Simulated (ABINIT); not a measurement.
Set up this calculation in ABINIT 10.8.3 (patched build), as the native input.

```yaml
Task: band structure
Functional: r2SCAN
Potentials_or_basis: JTH PAW LDA v2.0
Cutoff: 653 eV
k_mesh: 8 × 8 × 8
Occupations: fermi-dirac, width 0.05 eV
Spin: no spin polarisation
Fine-grid_cutoff: 1251.72 eV
```

Crystal: HgS.

```
CELL_PARAMETERS angstrom
0.00000 2.79076 2.79076
2.79076 0.00000 2.79076
2.79076 2.79076 0.00000
ATOMIC_POSITIONS crystal
Hg 0.00000 0.00000 0.00000
S 0.50000 0.50000 0.50000
```

Measurements of this composition are mostly on another form, of space group No. 152.

One way to write it, as run:

run.abi

```
# Datasets: ground state, then fixed potential
ndtset 2

# Pseudopotentials
pp_dirpath "./"
pseudos "Hg.LDA_PW-JTH.xml, S.LDA_PW-JTH.xml"

# Structure
acell 3*1.0 Angstrom
rprim
     0.0000000000     2.7907650000     2.7907650000
     2.7907650000     0.0000000000     2.7907650000
     2.7907650000     2.7907650000     0.0000000000
ntypat 2
znucl 80 16
natom 2
typat 1 2
xred
     0.0000000000     0.0000000000     0.0000000000
     0.5000000000     0.5000000000     0.5000000000

# Plane-wave basis
ecut 24.0
pawecutdg 46.0

# Exchange and correlation
ixc -497498
usekden 1
pawxcdev 0

# Bands and occupations
occopt 3
tsmear 0.00183747

# SCF cycle
nstep 100

# Output
iomode 3
prtwf 0
prteig 0
prtebands 0
enunit 1
prtden1 1
prtkden1 1

# Dataset 1
kptopt1 1
ngkpt1 8 8 8
nshiftk1 1
shiftk1 0.0 0.0 0.0
nband1 13
tolvrs1 1.0e-7

# Dataset 2: bands along G-X-W-K-G-L-U-W-L-K
iscf2 -2
getden2 1
getkden2 1
nband2 19
nbdbuf2 4
tolwfr2 1.0e-11
kptopt2 -9
ndivsm2 6
prteig2 1
prtvol2 -3
kptbounds2
     0.0000000000     0.0000000000     0.0000000000
     0.5000000000     0.0000000000     0.5000000000
     0.5000000000     0.2500000000     0.7500000000
     0.3750000000     0.3750000000     0.7500000000
     0.0000000000     0.0000000000     0.0000000000
     0.5000000000     0.5000000000     0.5000000000
     0.6250000000     0.2500000000     0.6250000000
     0.5000000000     0.2500000000     0.7500000000
     0.5000000000     0.5000000000     0.5000000000
     0.3750000000     0.3750000000     0.7500000000
```

Potentials or basis: JTH PAW LDA v2.0.

Launch:

```console
$ abinit run.abi > log 2>&1
```

Results of the run:

```
Pressure                                              : -2.5 GPa
Band gap on the k mesh                                : none (metal or under the smearing width)
Valence electrons inside the program's atomic spheres : Hg 9.87; S 3.49
```

Caveat: the PAW data sets were made with another functional, which shifts forces and pressure a little; spin-orbit coupling is left out, which moves the levels of the heavy elements.

It took 7.9 min on 1 thread of Arm Neoverse V1, with other jobs on the host, peak memory 0.17 GiB.
